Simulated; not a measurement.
Runs of the program on TaSe2. It takes space group P-3m1 (No. 164, trigonal). The conventional cell has a = 3.510 Å, b = 3.510 Å, c = 6.600 Å, α = 90.00°, β = 90.00°, γ = 120.00°. Around Ta (site symmetry -3m) lie 6 Se at 2.60 Å. Se (site symmetry 3m) is surrounded by 3 Ta at 2.60 Å. The cell is a database's computed one.

| task | level | potentials or basis | spin | cell | cutoff (eV) | points for each segment of the path | pressure (GPa) | V0 of scaled cells (Å³/atom) | B0 (GPa) |
| --- | --- | --- | --- | --- | --- | --- | --- | --- | --- |
| equation of state | revPBE | built-in PAW | off | as given | 420 | - | - | 24.15 | 95 |
| equation of state | PBEsol | PseudoDojo PBEsol | off | as given | 1170 | - | - | (a) | (b) |
| band structure | PBEsol | built-in PAW | SOC, no magnetisation | as given | 420 | 14 | -2.7 | - | - |
| relaxation of cell and atoms | rPW86-PBE+rVV10 | built-in PAW | off | relaxed | 420 | - | 0.0 | - | - |

Alike in all rows: k mesh 9 × 9 × 4; smearing fermi-dirac 0.05 eV.

**Question.** Fill in the values left out.

**Answer.** (a) 22.89; (b) 107.

Caveats: this functional lacks dispersion, which binds the layers, so the pressure and a relaxed spacing across them are unreliable (some runs); the cell was scaled at fixed shape and fractional positions, which overstates the stiffness of a crystal with free parameters, most of all of layers and chains (some runs); the PAW data sets come from PBE, with cores solved anew for the run's functional, which leaves a small shift of forces and pressure (some runs); the potentials were made for another functional, which shifts forces and pressure (some runs); the plane-wave basis is chosen anew once the cell has moved, so the energies of steps on either side of that aren't comparable (some runs).

Runs at the PBE level aren't shown here.

Run times: 4 timed runs behind this (inputs of 3 atoms) needed 11 to 36 s of wall time each, on 2 threads of Intel Xeon Platinum 8581C (Emerald Rapids). Of these: revPBE equation of state, 11 s; PBEsol band structure with spin-orbit coupling, 22 s; PBEsol equation of state, 36 s. Each time covers all that its run computed. The hosts were shared, so the times are rough. The program was a development build.
